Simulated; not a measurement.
The system is PdPt.

```xyz
2
Lattice="1.3834 0.7987 4.5604 -1.3834 0.7987 4.5604 0.0000 -1.5974 4.5604" Properties=species:S:1:pos:R:3 pbc="T T T"
Pt    0.0000    0.0000    6.8406
Pd    0.0000    0.0000    0.0000
```

The cell comes from a database or a generator and needn't be the stable form of this composition.

Base run:

* Program: an electronic-structure code
* Functional: PBEsol
* Potentials or basis: all-electron LAPW, scalar-relativistic
* Cutoff: 272 eV (chosen from the basis error)
* Basis error allowed: 0.001 eV/atom
* k mesh: 11 × 11 × 11
* Occupations: fermi-dirac, width 0.05 eV
* Spin: no spin polarisation

Its results: pressure -5.8 GPa.

Q: The run is repeated on the same cell with these changes: functional from PBEsol to LDA. What comes out?

A: Pressure -11.3 GPa.

LDA binds more tightly than PBEsol, so the same cell stands under less pressure.

Wall-clock times with 2 atoms in the input: LDA band structure, 1.7 min; PBEsol band structure, 1.7 min. They ran on one thread of Intel Xeon at 2.7 GHz. This isn't a like-for-like benchmark. The hosts were shared with other jobs. The program was a development build.
